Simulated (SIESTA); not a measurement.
## NiPt under changes of volume

One of the cells (13.402 Å³/atom); the others are scaled copies at fixed shape and fractional positions:

```
CELL_PARAMETERS angstrom
2.72789 0.00000 0.00000
0.00000 2.72789 0.00000
0.00000 0.00000 3.60202
ATOMIC_POSITIONS crystal
Pt 0.00000 0.00000 0.00000
Ni 0.50000 0.50000 0.50000
```

The cell comes from a database or a generator and needn't be the stable form of this composition.

| Item | Value |
| --- | --- |
| Program | SIESTA 5.4.2 |
| Functional | PBEsol |
| Potentials or basis | PseudoDojo 0.4 standard (PBEsol files) |
| Basis | DZP (energy shift 0.003 Ry; two zetas on semicore shells) |
| Grid cutoff | 800 Ry |
| Energy shift | 0.003 Ry |
| k mesh | 10 × 10 × 8 |
| Occupations | fermi-dirac, width 0.05 eV |
| Spin | collinear spin, ferromagnetic start |
| Starting moments | [0.0, 1.0] μB |

```tsv
volume (Å³/atom)	energy over the lowest point (meV/atom)	pressure (GPa)	moment (μB per cell)
12.351	22.13	12.8	1.07
12.614	6.06	6.8	1.10
12.876	0.00	0.7	1.12
13.402	14.74	-8.8	1.15
13.665	32.57	-12.6	1.17
13.928	?	?	?
```

Problem. What does the run at 13.928 Å³/atom give?

Solution. Energy over the lowest point 56.46 meV/atom; pressure -16.2 GPa; moment 1.19 μB per cell.

Worked out: A Birch-Murnaghan fit of order 3 (a polynomial in V^(-2/3)) to the other rows has its minimum at 12.91 Å³/atom with B0 = V·E''(V) = 267 GPa and B' = 6.2 at fixed shape and positions, which overstates the stiffness. It gives 56.39 meV/atom at 13.928 Å³/atom, against the run's 56.46, and -dE/dV = -16.1 GPa, against -16.2. A straight line through the other rows of the moment, of slope 0.0721 μB per Å³/atom, extrapolates to 1.19 μB, against the run's 1.19.

Energies are extrapolated to zero smearing.

Caveats: short orbitals over semicore shells can move pressures by several GPa; the basis of atomic orbitals isn't converged, which shifts pressures, moduli and gaps.

Time and hardware: 6 timed runs behind this (PBEsol single point; inputs of 2 atoms) took 2 to 2.4 min of wall time each (median 2.3 min), on one thread of AMD EPYC 7R43 (Zen 3). Launch command of the longest: `siesta < NiPt.fdf > NiPt.out 2>&1`. The hosts were shared with other jobs, which can slow a run.
